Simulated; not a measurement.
# Calculated with an electronic-structure code: CaHBr, relaxation

Run with:

```bash
dft run input.yaml --threads 2 --pin off --max-ram 2560MiB --backend cpu --events-out ev --progress --plain --runs-dir out
```

Input:

```yaml
crystal:
  lattice:
    - [3.864526, 0.0, 0.0]
    - [0.0, 3.864526, 0.0]
    - [0.0, 0.0, 7.924381]
  atoms:
    - { symbol: Ca, position: [0.0, 0.5, 0.14] }
    - { symbol: Ca, position: [0.5, 0.0, 0.86] }
    - { symbol: H, position: [0.0, 0.0, 0.0] }
    - { symbol: H, position: [0.5, 0.5, 0.0] }
    - { symbol: Br, position: [0.0, 0.5, 0.67] }
    - { symbol: Br, position: [0.5, 0.0, 0.33] }
  symmetry: { tolerance: 0.0003 }
kpoints:
  mp_grid: { grid: [8, 8, 4], shift: [0, 0, 0] }
magnetization:
  spin_polarized: false
scf:
  occupations: { method: fermi_dirac }
  lower_state_search: "off"
hamiltonian:
  pseudopotentials: { kind: paw }
  xc: pbe
basis:
  ecutwfc: 420
  fft_grid_basis: typed
relax:
  max_steps: 80
output:
  forces: true
  stress: true
  eigenvalues: true
  bader: true
  populations: true
  elf: true
  write_potential: true
  volumetric_format: npy
  dos:
    e_range: [-12, 8]
    de: 0.05
    projected: { site_lists: { Br: [Br], Ca: [Ca], H: [H] } }
checkpoint:
  read: saved_state
```

Origin of the cell: a database entry, scaled a little.

The smearing width isn't typed, so it takes its default of 0.1 eV.

The saved state is a converged single point of the same cell.

Steps:

```
step  ΔF (meV/atom)  max force component (eV/Å)  SCF iterations  step was
   1            0.0                       1.128               4  accepted
   2          -30.5                       0.295               6  accepted
   3          -33.3                       0.010               5  accepted
   4          -33.3                       0.011               3  accepted
   5          -33.3                       0.000               4  accepted
```

Before:

Space group P4/nmm (No. 129); the run's cell has a = 3.865 Å, b = 3.865 Å, c = 7.924 Å, α = 90.00°, β = 90.00°, γ = 90.00°. Shortest distances: Ca–H 2.23 Å, H–H 2.73 Å, Br–Ca 3.12 Å, Br–H 3.25 Å, Ca–Ca 3.52 Å.

After:

Space group P4/nmm (No. 129); the run's cell has a = 3.865 Å, b = 3.865 Å, c = 7.924 Å, α = 90.00°, β = 90.00°, γ = 90.00°. Shortest distances: Ca–H 2.31 Å, H–H 2.73 Å, Br–Ca 3.03 Å, Br–H 3.22 Å.

```
CELL_PARAMETERS angstrom
3.86453 0.00000 0.00000
0.00000 3.86453 0.00000
0.00000 0.00000 7.92438
ATOMIC_POSITIONS crystal
Ca 0.00000 0.50000 0.16020
Ca 0.50000 0.00000 0.83980
H 0.00000 0.00000 0.00000
H 0.50000 0.50000 0.00000
Br 0.00000 0.50000 0.67446
Br 0.50000 0.00000 0.32554
```

```
Free energy lowered by                                                                 : 33.3 meV/atom
Final pressure                                                                         : 0.71 GPa
Relaxation steps listed                                                                : 5
Formation energy (elements under the same functional, gases as molecules, uncorrected) : -1.337 eV/atom
```

Caveats: the SCF threshold is looser than advised for a stress; the relaxation held the start's symmetry, so the end may be a saddle point.

The run took 58 s on 2 threads of Arm Neoverse N1 (shared host), peak memory 0.46 GiB, from a saved density.
